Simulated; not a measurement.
# NbB2 (P6/mmm): further runs, part 2 of 2

Earlier steps stand in the parts before.

## 5. Band structure, PBEsol+U

input.yaml reads:

```yaml
crystal:
  lattice:
    - [3.086, 0.0, 0.0]
    - [-1.543, 2.6725543961, 0.0]
    - [0.0, 0.0, 3.306]
  atoms:
    - { symbol: Nb, position: [0.0, 0.0, 0.0] }
    - { symbol: B, position: [0.6666666667, 0.3333333333, 0.5] }
    - { symbol: B, position: [0.3333333333, 0.6666666667, 0.5] }
hamiltonian:
  xc: pbesol
  pseudopotentials: { kind: paw }
  hubbard: { sites: [{ species: Nb, l: d, u_eff: 6.0 }] }
kpoints:
  mp_grid: { grid: [10, 10, 8] }
  band_path:
    path:
      - [[0.0, 0.0, 0.0], [0.5, 0.0, 0.0], [0.3333333333, 0.3333333333, 0.0], [0.0, 0.0, 0.0], [0.0, 0.0, 0.5], [0.5, 0.0, 0.5], [0.3333333333, 0.3333333333, 0.5], [0.0, 0.0, 0.5]]
      - [[0.5, 0.0, 0.5], [0.5, 0.0, 0.0]]
      - [[0.3333333333, 0.3333333333, 0.0], [0.3333333333, 0.3333333333, 0.5]]
    npoints: 14
scf:
  occupations: { method: fermi_dirac, width: 0.05 }
  n_extra_bands: 7
output:
  forces: true
  stress: true
  eigenvalues: true
  fatbands: false
```

Potentials or basis: built-in PAW.

Started as:

```console
dft run input.yaml --threads 2 --pin off --max-ram 5632MiB --backend cpu --events-out ev --progress --plain --runs-dir out
```

The log of the run:

```text
Warning: RAYON_NUM_THREADS=2 ignored (pool sized by the plan → 2); use --threads N
Nb: projections on atomic orbitals take those of the free atom [Ar 3d10] 4s2 4p6 4d4 5s1, of charge +0.00 (hamiltonian.pseudopotentials.projection_atoms); the dataset's partial waves leave at most 4.9e-6 of an orbital's norm unspanned inside its sphere
B: projections on atomic orbitals take those of the free atom [He] 2s2 2p1, of charge +0.00 (hamiltonian.pseudopotentials.projection_atoms); the dataset's partial waves leave at most 3.0e-9 of an orbital's norm unspanned inside its sphere
scf.n_extra_bands = 7 over 10 filled bands (N_el = 19.0): the run solves 17 bands
Engine: dft, x86_64-unknown-linux-gnu
Pseudopotentials: kind: paw
Pseudopotential: Nb, paw, valence charge 13, recommended cutoff 420 eV (normal), Nb.paw
Pseudopotential: B, paw, valence charge 3, recommended cutoff 420 eV (normal), B.paw
[... 51 lines left out ...]
  E_aug_tail   = 0.000003  (compensation charges beyond the density's cutoff)
  E_ewald      = -1559.406015
  E_core_change = 0.218131  (= ΣΔE_core)
  E_smearing   = -0.009674  (= −TS)
  E_closure    = 0.000000  (closes the sum)
  Σ components = -4795.899646   (vs F -4795.899646, Δ=0.00e0)
--- Forces (eV/Å), atoms counted from 1 ---
  atom   1  Nb     0.00000000     0.00000000     0.00000000
  atom   2  B     -0.00000000     0.00000000     0.00000000
  atom   3  B      0.00000000    -0.00000000    -0.00000000
  max |Σ_I F_I| component: 5.55e-17 eV/Å
--- Stress (GPa, compression-positive) ---
        1.847858      -0.000000      -0.000000
       -0.000000       1.847858      -0.000000
       -0.000000      -0.000000       3.648307
  P = ⅓ Tr σ = 2.4480 GPa (24.480 kbar)
--- Band table (eV; the first three rows and the last of 70) ---
  k-point 0: bands = ["-37.2461", "-13.5053", "-12.9584", "-12.9584", "4.3985", "14.4916", "14.4916", "14.8625", "15.5621", "20.4103", "20.4103", "21.9957", "21.9957", "23.0636", "23.0636", "23.1946", "26.5219"]
  k-point 1: bands = ["-37.2417", "-13.5603", "-12.9539", "-12.9539", "4.6486", "13.7336", "14.6675", "14.6675", "16.5777", "19.5173", "19.5173", "21.4553", "21.4553", "23.1717", "24.3428", "24.3428", "26.4913"]
  k-point 2: bands = ["-37.2300", "-13.6918", "-12.9432", "-12.9432", "5.3354", "12.2195", "15.1885", "15.1885", "17.8829", "18.3401", "18.3401", "20.1837", "20.1837", "23.1165", "26.4222", "26.6127", "26.6127"]
  k-point 69: bands = ["-37.1202", "-13.6737", "-13.5068", "-13.3640", "8.3243", "9.2579", "12.5534", "14.3460", "14.4460", "21.4034", "23.2113", "23.2832", "23.9230", "24.5915", "24.6710", "27.4753", "27.7031"]
Occupation matrices written to <dir>
```

bands.tsv:

```text
# k_distance	band_0	band_1	band_2	band_3	band_4	band_5	band_6	band_7	band_8	band_9	band_10	band_11	band_12	band_13	band_14	band_15	band_16
# fermi_ev = 18.934665
# lock_threshold_ev = 1e-6
[... 144 lines left out ...]
9.070242	-56.055606	-32.571023	-32.384158	-32.384158	-10.086405	-10.086405	-6.696898	-4.451781	-4.451781	2.356853	3.862586	3.862586	5.435168	5.435168	5.941757	9.364625	9.364625
9.138119	-56.054356	-32.589625	-32.381022	-32.381022	-10.137339	-10.137339	-6.537679	-4.469892	-4.469892	2.437472	4.230227	4.230227	5.262279	5.262279	5.691236	9.215567	9.215567
9.205995	-56.053567	-32.601182	-32.379086	-32.379086	-10.168786	-10.168786	-6.436381	-4.480315	-4.480315	2.486947	4.535222	4.535222	5.086496	5.086496	5.539330	9.114285	9.114285
9.273872	-56.053298	-32.605089	-32.378427	-32.378427	-10.179405	-10.179405	-6.401531	-4.483640	-4.483640	2.503527	4.705059	4.705059	4.962224	4.962224	5.488574	9.078256	9.078256
```

occupation_matrices:

```text
# The occupation matrices of the corrected shells as a run of the program 0.0.0 ended. An entry of
# hamiltonian.hubbard.sites starts from them by `starting_ns: <path of this file>`, where that key's refused
# combinations let it.
# Free energy -4795.899646 eV.
# projection_atom_Nb: [Ar 3d10] 4s2 4p6 4d4 5s1
# projection_atom_B: [He] 2s2 2p1
format: dft-occupation-matrices/1
state: converged
spin: unpolarized
projectors: all-electron-ortho-atomic
projection_frame: null
lattice: # Å
  - [3.0860000000122523, 0.0, 0.0]
  - [-1.5430000000061261, 2.6725543960893887, 0.0]
  - [0.0, 0.0, 3.306]
atoms: # fractions of the lattice vectors
  - {symbol: Nb, position: [0.0, 0.0, 0.0]}
  - {symbol: B, position: [0.6666666666666666, 0.3333333333333333, 0.5]}
  - {symbol: B, position: [0.3333333333333333, 0.6666666666666666, 0.5]}
sites: # a site counts the atoms from 0
  - {site: 0, l: d, shell: 4, starting_ns: [{spin: up, occupation_matrix: site0_d}]} # 4.083 electrons, filled orbitals 0
occupation_matrices: # on the real harmonics m = 0, +1, -1, ... of the Cartesian axes; of spinors up first
  site0_d:
    matrix:
      - [0.373187223149597, 6.158471879647281e-18, -2.0039023418368256e-18, 7.251384200268621e-17, -5.270478265117965e-18]
      - [5.94163144515018e-18, 0.38836203170291955, -1.5123619255722884e-18, 3.756208589964215e-18, -1.8572949335288685e-17]
      - [2.367821479665503e-19, -1.3678016359075544e-18, 0.3883620317029196, 1.737129901721467e-18, -1.3854927522278098e-18]
      - [7.106823910603887e-17, 3.720068517548031e-18, 5.793853030438063e-18, 0.4458835432555413, 8.617398594480664e-19]
      - [-4.403116527129562e-18, -1.9621011435358008e-17, -1.3854927522278098e-18, -2.9474245786980504e-19, 0.4458835432555414]
```

It took 1.7 s on 2 threads of Intel Xeon 6975P-C (Granite Rapids), shared host; peak memory 0.37 GiB.

What came out:

```yaml
Free_energy: -4795.8996 eV
Pressure: 2.4 GPa
Band_gap_on_the_k_mesh: none (metal or under the smearing width)
```

Stress tensor (GPa, compression positive):
```
1.85 0.00 0.00
0.00 1.85 0.00
0.00 0.00 3.65
```

Levels at the corners of the path, in eV from the Fermi level:
```
point  band 5  band 6  band 7  band 8  band 9  band 10  band 11  band 12  band 13  band 14
    Γ  -14.54   -4.44   -4.44   -4.07   -3.37     1.48     1.48     3.06     3.06     4.13
    M  -10.71   -9.98   -5.20   -4.43   -4.41     0.54     1.56     2.52     3.28     5.74
    K   -9.28   -9.28   -8.67   -3.74   -3.74    -0.06    -0.06     1.30     7.36     7.36
    Γ  -14.54   -4.44   -4.44   -4.07   -3.37     1.48     1.48     3.06     3.06     4.13
    A  -12.16   -8.82   -2.09   -2.09   -1.64    -1.64    -1.27    -1.27     0.82     4.10
    L  -11.32   -8.37   -6.30   -5.97   -3.64     2.38     2.89     3.39     5.15     5.19
    H  -10.18  -10.18   -6.40   -4.48   -4.48     2.50     4.71     4.71     4.96     4.96
    A  -12.16   -8.82   -2.09   -2.09   -1.64    -1.64    -1.27    -1.27     0.82     4.10
    L  -11.32   -8.37   -6.30   -5.97   -3.64     2.38     2.89     3.39     5.15     5.19
    M  -10.71   -9.98   -5.20   -4.43   -4.41     0.54     1.56     2.52     3.28     5.74
    K   -9.28   -9.28   -8.67   -3.74   -3.74    -0.06    -0.06     1.30     7.36     7.36
    H  -10.18  -10.18   -6.40   -4.48   -4.48     2.50     4.71     4.71     4.96     4.96
```

Eigenvalues of the final occupation matrices:
```
  site  spin  trace               eigenvalues
site 1     1   2.04  0.37 0.39 0.39 0.45 0.45
```

Caveat: U without spin polarisation on a metal has little footing; the PAW data sets come from PBE, with cores solved anew for the run's functional, which leaves a small shift of forces and pressure; the U is typed as a test and isn't derived for this compound.

## 6. Band structure, PBEsol+U

input.yaml, as its differences from that of step 5:

```diff
@@ -12,3 +12,3 @@
   pseudopotentials: { kind: paw }
-  hubbard: { sites: [{ species: Nb, l: d, u_eff: 6.0 }] }
+  hubbard: { sites: [{ species: Nb, l: d, u_eff: 8.0 }] }
 kpoints:
```

Potentials or basis: built-in PAW.

Started as:

```console
dft run input.yaml --threads 2 --pin off --max-ram 5632MiB --backend cpu --events-out ev --progress --plain --runs-dir out
```

Run time: 1.8 s. Hardware: 2 threads of Intel Xeon 6975P-C (Granite Rapids), shared host; peak memory 0.37 GiB.

Results (log left out):

| Item | Value |
| --- | --- |
| Free energy | -4793.5006 eV |
| Pressure | 3.5 GPa |
| Band gap on the k mesh | none (metal or under the smearing width) |

Stress tensor (GPa, compression positive):
```
1.98 0.00 0.00
0.00 1.98 0.00
0.00 0.00 6.43
```

Levels at the corners of the path, in eV from the Fermi level:
| point | band 5 | band 6 | band 7 | band 8 | band 9 | band 10 | band 11 | band 12 | band 13 | band 14 |
| --- | --- | --- | --- | --- | --- | --- | --- | --- | --- | --- |
| Γ | -14.63 | -4.55 | -4.55 | -3.86 | -3.47 | 1.59 | 1.59 | 2.95 | 2.95 | 4.02 |
| M | -10.79 | -10.07 | -5.15 | -4.50 | -4.42 | 0.66 | 1.47 | 2.36 | 3.31 | 5.63 |
| K | -9.37 | -9.37 | -8.71 | -3.69 | -3.69 | -0.19 | -0.19 | 1.44 | 7.33 | 7.33 |
| Γ | -14.63 | -4.55 | -4.55 | -3.86 | -3.47 | 1.59 | 1.59 | 2.95 | 2.95 | 4.02 |
| A | -12.27 | -8.88 | -2.17 | -2.17 | -1.57 | -1.57 | -1.41 | -1.41 | 0.98 | 4.02 |
| L | -11.29 | -8.47 | -6.31 | -6.07 | -3.74 | 2.54 | 2.73 | 3.28 | 5.15 | 5.23 |
| H | -10.17 | -10.17 | -6.51 | -4.60 | -4.60 | 2.70 | 4.71 | 4.71 | 4.82 | 4.82 |
| A | -12.27 | -8.88 | -2.17 | -2.17 | -1.57 | -1.57 | -1.41 | -1.41 | 0.98 | 4.02 |
| L | -11.29 | -8.47 | -6.31 | -6.07 | -3.74 | 2.54 | 2.73 | 3.28 | 5.15 | 5.23 |
| M | -10.79 | -10.07 | -5.15 | -4.50 | -4.42 | 0.66 | 1.47 | 2.36 | 3.31 | 5.63 |
| K | -9.37 | -9.37 | -8.71 | -3.69 | -3.69 | -0.19 | -0.19 | 1.44 | 7.33 | 7.33 |
| H | -10.17 | -10.17 | -6.51 | -4.60 | -4.60 | 2.70 | 4.71 | 4.71 | 4.82 | 4.82 |

Eigenvalues of the final occupation matrices:
```tsv
site	spin	trace	eigenvalues
site 1	1	2.03	0.35 0.38 0.38 0.46 0.46
```

Caveat: U without spin polarisation on a metal has little footing; the PAW data sets come from PBE, with cores solved anew for the run's functional, which leaves a small shift of forces and pressure; the U is typed as a test and isn't derived for this compound.

## 7. Overview

| U | gap on the mesh (eV) | pressure (GPa) |
| --- | --- | --- |
| Nb d U = 3 eV | none | 1.4 |
| Nb d U = 4 eV | none | 1.7 |
| Nb d U = 5 eV | none | 2.1 |
| Nb d U = 6 eV | none | 2.4 |
| Nb d U = 8 eV | none | 3.5 |

Alike in all rows: task band structure; level PBEsol+U; potentials or basis built-in PAW; no spin polarisation; cell as given; k mesh 10 × 10 × 8; cutoff (eV) 420; smearing fermi-dirac 0.05 eV.

Every run on the cell as given and a fine mesh finds a metal.

Caveats: U without spin polarisation on a metal has little footing; the PAW data sets come from PBE, with cores solved anew for the run's functional, which leaves a small shift of forces and pressure; the U is typed as a test and isn't derived for this compound.

Total energies depend on the potentials used, so only differences within one code and one set of settings carry meaning.
